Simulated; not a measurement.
MnAu2:

```
CELL_PARAMETERS angstrom
-1.68150 1.68150 4.29600
1.68150 -1.68150 4.29600
1.68150 1.68150 -4.29600
ATOMIC_POSITIONS crystal
Au 0.65000 0.65000 0.00000
Au 0.35000 0.35000 0.00000
Mn 0.00000 0.00000 0.00000
```

Alike in all runs: program unnamed; functional PBEsol; potentials or basis built-in PAW; cutoff 420 eV (not typed: the program's choice for these potentials); k mesh 11 × 11 × 11; occupations fermi-dirac, width 0.05 eV.

Starts and where they ended:

| start | free energy over the lowest (meV/atom) | net moment (μB) | site or absolute moments (μB) | gap |
| --- | --- | --- | --- | --- |
| collinear spin, random start of up to 4.48 μB | 0.0 | -4.00 | Au -0.08; Mn -3.79 | none (metal or under the smearing width) |
| collinear spin, ferromagnetic start of up to 4 μB | 0.0 | 4.00 | Au +0.08; Mn +3.79 | none (metal or under the smearing width) |
| no spin polarisation | 596.5 | - | - | none (metal or under the smearing width) |
| collinear spin, ferromagnetic start of up to 5.5 μB | 0.0 | 4.00 | Au +0.08; Mn +3.79 | none (metal or under the smearing width) |

Allowing spin polarisation gains 596 meV/atom. A still lower state may exist.

Caveats: the cell is far from rest, so the order of the states can change on relaxing; forces of over 1 eV/Å show positions far from the minimum, so gaps and moduli don't describe the material at rest.

Time and hardware: 4 timed runs behind this (PBEsol single point; inputs of 3 atoms) took 4.9 to 17 s of wall time each, on 2 threads of Arm Neoverse V1. Launch command: `dft run input.yaml --threads 2 --pin off --max-ram 5632MiB --backend cpu --events-out ev --progress --plain --runs-dir out`. The hosts were shared with other jobs. The program was a development build.
